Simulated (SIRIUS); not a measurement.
# BAs (F-43m) in SIRIUS: single point with PBE

Aim: the single point of BAs with PBE.

Everything below comes from runs of SIRIUS 7.12.0. Logs are shortened: lines on timing, memory, paths and dates and some standing lists are left out, and cuts for length are marked. The log counts tension as positive stress, the text compression.

### 1 The undisturbed crystal

The structure is cubic, space group F-43m (No. 216). The conventional cell has a = 4.777 Å, b = 4.777 Å, c = 4.777 Å, α = 90.00°, β = 90.00°, γ = 90.00°. As (site symmetry -43m) is surrounded by 4 B at 2.07 Å. B (site symmetry -43m) has 4 As at 2.07 Å as nearest neighbours.

### 2 Single point, PBE (atoms moved at random)

The input, sirius.json:

```json
{
  "control": {
    "processing_unit": "cpu",
    "std_evp_solver_name": "lapack",
    "gen_evp_solver_name": "lapack",
    "verbosity": 2,
    "print_forces": true,
    "ortho_rf": true,
    "use_second_variation": true,
    "rmt_max": 3.0,
    "num_bands_to_print": 21,
    "save_wf": true
  },
  "parameters": {
    "electronic_structure_method": "full_potential_lapwlo",
    "xc_functionals": ["XC_GGA_X_PBE", "XC_GGA_C_PBE"],
    "core_relativity": "dirac",
    "valence_relativity": "iora",
    "num_fv_states": 21,
    "smearing": "fermi_dirac",
    "smearing_width": 0.0018374661,
    "pw_cutoff": 22,
    "gk_cutoff": 4.19,
    "lmax_apw": 10,
    "lmax_rho": 8,
    "lmax_pot": 8,
    "num_mag_dims": 0,
    "auto_rmt": 0,
    "ngridk": [10, 10, 10],
    "shiftk": [0, 0, 0],
    "num_dft_iter": 80,
    "energy_tol": 1e-07,
    "density_tol": 1e-05,
    "use_symmetry": true
  },
  "settings": {"tol_ne": 1e-10},
  "iterative_solver": {"type": "exact"},
  "mixer": {"type": "anderson", "beta": 0.5, "max_history": 8},
  "unit_cell": {
    "lattice_vectors": [[0.0, 4.5136108487, 4.5136108487], [4.5136108487, 0.0, 4.5136108487], [4.5136108487, 4.5136108487, 0.0]],
    "atom_types": ["As", "B"],
    "atom_files": {"As": "As.json", "B": "B.json"},
    "atoms": {"As": [[0.749623, 0.749586, 0.731697]], "B": [[0.003312, -0.022267, -0.014858]]}
  }
}
```

The input, As.json:

```json
{
  "name": "arsenic",
  "symbol": "As",
  "number": 33,
  "mass": 74.9216,
  "rmin": 1e-06,
  "rmt": 2.13,
  "nrmt": 800,
  "rinf": 15.07,
  "core": "1s2s2p",
  "valence": [
    {"basis": [{"enu": 0.11, "dme": 0, "n": 0, "auto": 0}, {"enu": 0.11, "dme": 1, "n": 0, "auto": 0}]},
    {"l": 0, "n": 1, "basis": [{"enu": 0.0886, "dme": 0, "n": 0, "auto": 0}]},
    {"l": 1, "n": 2, "basis": [{"enu": 0.21, "dme": 0, "n": 0, "auto": 0}]},
    {"l": 2, "n": 3, "basis": [{"enu": 0.21, "dme": 0, "n": 0, "auto": 0}]},
    {"l": 3, "n": 4, "basis": [{"enu": 0.21, "dme": 0, "n": 0, "auto": 0}]}
  ],
  "lo": [
    {
      "l": 0,
      "basis": [{"enu": 0.0886, "dme": 0, "n": 0, "auto": 0}, {"enu": 0.0886, "dme": 1, "n": 0, "auto": 0}]
    },
    {
      "l": 0,
      "basis": [{"enu": 0.0886, "dme": 1, "n": 0, "auto": 0}, {"enu": 0.0886, "dme": 2, "n": 0, "auto": 0}]
    },
    {
      "l": 0,
      "basis": [{"enu": -6.5408, "dme": 0, "n": 3, "auto": 1}, {"enu": -6.5408, "dme": 1, "n": 3, "auto": 1}]
    },
    {
      "l": 0,
      "basis": [{"enu": 0.0886, "dme": 0, "n": 0, "auto": 0}, {"enu": 2.7336, "dme": 0, "n": 0, "auto": 0}]
    },
    {"l": 1, "basis": [{"enu": 0.21, "dme": 0, "n": 0, "auto": 0}, {"enu": 0.21, "dme": 1, "n": 0, "auto": 0}]},
    {
      "l": 1,
      "basis": [{"enu": -4.4909, "dme": 0, "n": 3, "auto": 1}, {"enu": -4.4909, "dme": 1, "n": 3, "auto": 1}]
    },
    {
      "l": 1,
      "basis": [{"enu": -4.4909, "dme": 1, "n": 3, "auto": 1}, {"enu": 0.21, "dme": 0, "n": 0, "auto": 0}]
    },
    {"l": 1, "basis": [{"enu": 0.21, "dme": 0, "n": 0, "auto": 0}, {"enu": 4.2656, "dme": 0, "n": 0, "auto": 0}]},
    {"l": 2, "basis": [{"enu": 0.21, "dme": 0, "n": 0, "auto": 0}, {"enu": 0.21, "dme": 1, "n": 0, "auto": 0}]},
    {
      "l": 2,
      "basis": [{"enu": -1.0985, "dme": 0, "n": 3, "auto": 1}, {"enu": -1.0985, "dme": 1, "n": 3, "auto": 1}]
    },
    {
      "l": 2,
      "basis": [{"enu": -1.0985, "dme": 1, "n": 3, "auto": 1}, {"enu": 0.21, "dme": 0, "n": 0, "auto": 0}]
    },
    {"l": 2, "basis": [{"enu": 0.21, "dme": 0, "n": 0, "auto": 0}, {"enu": 4.7946, "dme": 0, "n": 0, "auto": 0}]},
    {"l": 3, "basis": [{"enu": 0.21, "dme": 0, "n": 0, "auto": 0}, {"enu": 0.21, "dme": 1, "n": 0, "auto": 0}]},
    {"l": 3, "basis": [{"enu": 0.21, "dme": 0, "n": 0, "auto": 0}, {"enu": 4.0452, "dme": 0, "n": 0, "auto": 0}]}
  ],
  "free_atom": [... radial grid and density of the free atom, the start of the SCF ...]
}
```

The input, B.json:

```json
{
  "name": "boron",
  "symbol": "B",
  "number": 5,
  "mass": 10.811,
  "rmin": 1e-06,
  "rmt": 1.55,
  "nrmt": 800,
  "rinf": 17.81,
  "core": "",
  "valence": [
    {"basis": [{"enu": 0.11, "dme": 0, "n": 0, "auto": 0}, {"enu": 0.11, "dme": 1, "n": 0, "auto": 0}]},
    {"l": 0, "n": 1, "basis": [{"enu": 0.1559, "dme": 0, "n": 0, "auto": 0}]},
    {"l": 1, "n": 2, "basis": [{"enu": 0.21, "dme": 0, "n": 0, "auto": 0}]},
    {"l": 2, "n": 3, "basis": [{"enu": 0.21, "dme": 0, "n": 0, "auto": 0}]},
    {"l": 3, "n": 4, "basis": [{"enu": 0.21, "dme": 0, "n": 0, "auto": 0}]}
  ],
  "lo": [
    {
      "l": 0,
      "basis": [{"enu": 0.1559, "dme": 0, "n": 0, "auto": 0}, {"enu": 0.1559, "dme": 1, "n": 0, "auto": 0}]
    },
    {
      "l": 0,
      "basis": [{"enu": 0.1559, "dme": 1, "n": 0, "auto": 0}, {"enu": 0.1559, "dme": 2, "n": 0, "auto": 0}]
    },
    {
      "l": 0,
      "basis": [{"enu": -6.2164, "dme": 0, "n": 1, "auto": 1}, {"enu": -6.2164, "dme": 1, "n": 1, "auto": 1}]
    },
    {
      "l": 0,
      "basis": [{"enu": 0.1559, "dme": 0, "n": 0, "auto": 0}, {"enu": 5.1507, "dme": 0, "n": 0, "auto": 0}]
    },
    {"l": 1, "basis": [{"enu": 0.21, "dme": 0, "n": 0, "auto": 0}, {"enu": 0.21, "dme": 1, "n": 0, "auto": 0}]},
    {"l": 1, "basis": [{"enu": 0.21, "dme": 1, "n": 0, "auto": 0}, {"enu": 0.21, "dme": 2, "n": 0, "auto": 0}]},
    {"l": 1, "basis": [{"enu": 0.21, "dme": 0, "n": 0, "auto": 0}, {"enu": 5.954, "dme": 0, "n": 0, "auto": 0}]},
    {"l": 2, "basis": [{"enu": 0.21, "dme": 0, "n": 0, "auto": 0}, {"enu": 0.21, "dme": 1, "n": 0, "auto": 0}]},
    {"l": 2, "basis": [{"enu": 0.21, "dme": 1, "n": 0, "auto": 0}, {"enu": 0.21, "dme": 2, "n": 0, "auto": 0}]},
    {"l": 2, "basis": [{"enu": 0.21, "dme": 0, "n": 0, "auto": 0}, {"enu": 6.7032, "dme": 0, "n": 0, "auto": 0}]},
    {"l": 3, "basis": [{"enu": 0.21, "dme": 0, "n": 0, "auto": 0}, {"enu": 0.21, "dme": 1, "n": 0, "auto": 0}]}
  ],
  "free_atom": [... radial grid and density of the free atom, the start of the SCF ...]
}
```

The input, sirius_start.json:

```json
{
  "control": {
    "processing_unit": "cpu",
    "std_evp_solver_name": "lapack",
    "gen_evp_solver_name": "lapack",
    "verbosity": 1,
    "print_forces": false,
    "ortho_rf": true,
    "use_second_variation": true,
    "rmt_max": 3.0,
    "num_bands_to_print": 21,
    "save_wf": false
  },
  "parameters": {
    "electronic_structure_method": "full_potential_lapwlo",
    "xc_functionals": ["XC_LDA_X", "XC_LDA_C_PW"],
    "core_relativity": "dirac",
    "valence_relativity": "iora",
    "num_fv_states": 21,
    "smearing": "fermi_dirac",
    "smearing_width": 0.0055123983,
    "pw_cutoff": 22,
    "gk_cutoff": 3.35,
    "lmax_apw": 10,
    "lmax_rho": 8,
    "lmax_pot": 8,
    "num_mag_dims": 0,
    "auto_rmt": 0,
    "ngridk": [4, 4, 4],
    "shiftk": [0, 0, 0],
    "num_dft_iter": 30,
    "energy_tol": 0.01,
    "density_tol": 0.05,
    "use_symmetry": true
  },
  "settings": {"tol_ne": 1e-10},
  "iterative_solver": {"type": "exact"},
  "mixer": {"type": "anderson", "beta": 0.5, "max_history": 8},
  "unit_cell": {
    "lattice_vectors": [[0.0, 4.5136108487, 4.5136108487], [4.5136108487, 0.0, 4.5136108487], [4.5136108487, 4.5136108487, 0.0]],
    "atom_types": ["As", "B"],
    "atom_files": {"As": "As.json", "B": "B.json"},
    "atoms": {"As": [[0.749623, 0.749586, 0.731697]], "B": [[0.003312, -0.022267, -0.014858]]}
  }
}
```

Potentials or basis: all-electron FP-LAPW, apw+lo standard.

Run with:

```sh
$ OMP_NUM_THREADS=1 sirius.scf --input=sirius_start.json --output=start.json
$ OMP_NUM_THREADS=1 sirius.scf --input=sirius.json --output=output.json --task=1
```

Output:

```text
[info] SIRIUS version : 7.12.0
[info] number of MPI ranks           : 1
[info] MPI grid                      : 1 1
[info] maximum number of OMP threads : 1
[fft] FFT context for density and potential
[fft] =====================================
[fft]   plane wave cutoff                     : 22
[fft]   grid size                             : 48 48 48   total : 110592
[fft]   grid limits                           : -23 24   -23 24   -23 24
[fft]   number of G-vectors within the cutoff : 33079
[fft]   number of G-shells                    : 892
[fft] FFT context for coarse grid
[fft] =====================================
[fft]   plane wave cutoff                     : 8.38
[fft]   grid size                             : 20 20 20   total : 8000
[fft]   grid limits                           : -9 10   -9 10   -9 10
[fft]   number of G-vectors within the cutoff : 1837
[fft]   number of G-shells                    : 72
[unit cell] lattice vectors
[unit cell]   a1 :       0.0000000000      4.5136108487      4.5136108487
[unit cell]   a2 :       4.5136108487      0.0000000000      4.5136108487
[unit cell]   a3 :       4.5136108487      4.5136108487      0.0000000000
[unit cell] reciprocal lattice vectors
[unit cell]   b1 :      -0.6960264761      0.6960264761      0.6960264761
[unit cell]   b2 :       0.6960264761     -0.6960264761      0.6960264761
[unit cell]   b3 :       0.6960264761      0.6960264761     -0.6960264761
[unit cell] unit cell volume :       183.90872505 [a.u.^3]
[unit cell] 1/sqrt(omega)    :         0.07373927
[unit cell] MT volume        :        56.07731158 (30.49%)
[unit cell] IT volume        :       127.83141347 (69.51%)
[unit cell] number of atom types : 2
[unit cell] type id : 0 symbol : As mt_radius :   2.130000 num_atoms : 1
[unit cell] type id : 1 symbol :  B mt_radius :   1.550000 num_atoms : 1
[unit cell] total number of atoms : 2
[unit cell] number of symmetry classes : 2
[unit cell] atom id  type id  class id             position                      vector_field
[unit cell] ------------------------------------------------------------------------------------------
[unit cell]      0        0        0      0.74962   0.74959   0.73170      0.00000   0.00000   0.00000
[unit cell]      1        1        1      0.00331  -0.02227  -0.01486      0.00000   0.00000   0.00000
[unit cell] atom id         position (Cartesian, a.u.)
[unit cell] ---------------------------------------------
[unit cell]      0       6.685935    6.686102    6.766846
[unit cell]      1      -0.167568   -0.052114   -0.085555
[unit cell] class id : 0 atom id : 0
[unit cell] class id : 1 atom id : 1
[... 802 lines left out ...]
[diagonalize] ik:  503   -6.531003   -6.107264   -4.450201   -4.449869   -4.449730   -1.033894   -1.033835   -1.033810   -1.033119   -1.033054   -0.175355   -0.044935    0.210097    0.226274    0.384361    0.450773    0.474512    0.612060    0.745241    0.810291    0.825439
[generate_core_charge_density] atom class : 0
[generate_core_charge_density]   n,l,k : 1 0 1  energy :        -430.12857588
[generate_core_charge_density]   n,l,k : 2 0 1  energy :         -54.15920357
[generate_core_charge_density]   n,l,k : 2 1 1  energy :         -48.33985182
[generate_core_charge_density]   n,l,k : 2 1 2  energy :         -46.99576894
[generate_core_charge_density] atom class : 1
[find] Total energy                   :   -2285.93227066 (Ha),   -4571.86454133 (Ry)
[find] iteration : 1, RMS (target) : 1.1032e-01 (1.0000e-05) , energy difference (target) : 1.3225e-05 (1.0000e-07)
[find] Total energy                   :   -2285.93225255 (Ha),   -4571.86450511 (Ry)
[find] iteration : 2, RMS (target) : 4.3452e-03 (1.0000e-05) , energy difference (target) : 1.8109e-05 (1.0000e-07)
[find] Total energy                   :   -2285.93225625 (Ha),   -4571.86451250 (Ry)
[find] iteration : 3, RMS (target) : 1.3967e-03 (1.0000e-05) , energy difference (target) : -3.6964e-06 (1.0000e-07)
[... 15 lines left out ...]
[find] valence_eval_sum               :     -61.92300842
[find] core_eval_sum                  :   -1253.18254357
[find] kinetic energy                 :    2335.49873748
[find] enuc                           :   -2765.35787708
[find] <rho|V^{XC}>                   :    -114.37224693
[find] <rho|E^{XC}>                   :     -87.95711582
[find] <mag|B^{XC}>                   :       0.00000000
[find] <rho|V^{H}>                    :   -3536.23204255
[find] smearing (-TS)                 :      -0.00000019
[find] SCF correction                 :       0.00002045
[find] Total energy                   :   -2285.93225625 (Ha),   -4571.86451251 (Ry)
[find] Free energy (E-TS)             :   -2285.93225644 (Ha),   -4571.86451288 (Ry)
[find] band gap (eV)                  :       0.66019299
[find] Efermi                         :       0.31373233
[find] iteration : 6, RMS (target) : 4.5380e-06 (1.0000e-05) , energy difference (target) : 8.0060e-08 (1.0000e-07)
[find] converged after 7 SCF iterations!
[find] Charges and magnetic moments
[find] --------------------------------------------------------------------------------
[find] atom      charge    core leakage
[find] --------------------------------------------------------------------------------
[find]    0   30.891272    0.000000e+00
[find]    1    3.384563    0.000000e+00
[find] total core leakage    : 0.00000000e+00
[find] interstitial charge   : 3.724165
[find] total charge          : 37.999999
[find] Energy
[find] --------------------------------------------------------------------------------
[find] valence_eval_sum               :     -61.92300842
[find] core_eval_sum                  :   -1253.18254357
[find] kinetic energy                 :    2335.49873748
[find] enuc                           :   -2765.35787708
[find] <rho|V^{XC}>                   :    -114.37224693
[find] <rho|E^{XC}>                   :     -87.95711582
[find] <mag|B^{XC}>                   :       0.00000000
[find] <rho|V^{H}>                    :   -3536.23204255
[find] smearing (-TS)                 :      -0.00000019
[find] SCF correction                 :       0.00002045
[find] Total energy                   :   -2285.93225625 (Ha),   -4571.86451251 (Ry)
[find] Free energy (E-TS)             :   -2285.93225644 (Ha),   -4571.86451288 (Ry)
[find] band gap (eV)                  :       0.66019299
[find] Efermi                         :       0.31373233
[ground_state]
[ground_state] ==== total Forces in Ha/bohr =====
[ground_state] atom:    0, force:      -0.0135108      0.0037857     -0.0133155
[ground_state] atom:    1, force:       0.0135133     -0.0037860      0.0133180
[ground_state] ==== contribution from density =====
[ground_state] atom:    0, force:      -0.0061262     -0.0026990     -0.0059918
[ground_state] atom:    1, force:       0.0085320     -0.0015614      0.0083997
[ground_state] ==== contribution from Hartree potential =====
[ground_state] atom:    0, force:      -0.0171303      0.0083750     -0.0169193
[ground_state] atom:    1, force:       0.0139228     -0.0039104      0.0137217
[ground_state] ==== contribution from IBS =====
[ground_state] atom:    0, force:       0.0097457     -0.0018903      0.0095956
[ground_state] atom:    1, force:      -0.0089415      0.0016859     -0.0088034
```

Run time: 6 min. Hardware: 1 thread of Arm Neoverse V1, shared host; peak memory 1.7 GiB.

What came out:

```
Free energy                                       : -62203.3856 eV
Largest force                                     : 0.995 eV/Å
Band gap on the k mesh                            : 0.66 eV, indirect (least direct gap 2.40 eV)
All electrons inside the program's atomic spheres : As 30.89; B 3.38 (radii As 2.13, B 1.55 bohr)
```

Forces on the atoms (eV/Å):
```
As  -0.695  0.195 -0.685
B    0.695 -0.195  0.685
```

Levels at points of the mesh, in eV from the valence-band top:
```tsv
k point	band 12	band 13	band 14	band 15	band 16	band 17
(0.00, 0.00, 0.00)	-0.88	-0.61	0.00	2.40	2.85	3.07
(0.50, 0.00, 0.00)	-9.32	-2.59	-2.02	2.19	3.90	4.73
(0.00, 0.50, 0.00)	-9.05	-2.48	-2.28	2.10	4.03	4.32
(0.50, 0.50, 0.00)	-9.02	-4.67	-4.48	0.81	1.06	10.79
(0.00, 0.00, 0.50)	-9.32	-2.59	-2.02	2.19	3.90	4.73
(0.50, 0.00, 0.50)	-9.03	-4.62	-4.52	0.89	0.97	10.88
(0.00, 0.50, 0.50)	-9.02	-4.67	-4.48	0.81	1.06	10.78
(0.50, 0.50, 0.50)	-9.44	-2.50	-2.06	2.25	4.05	4.70
```

A k mesh can miss the band edges.
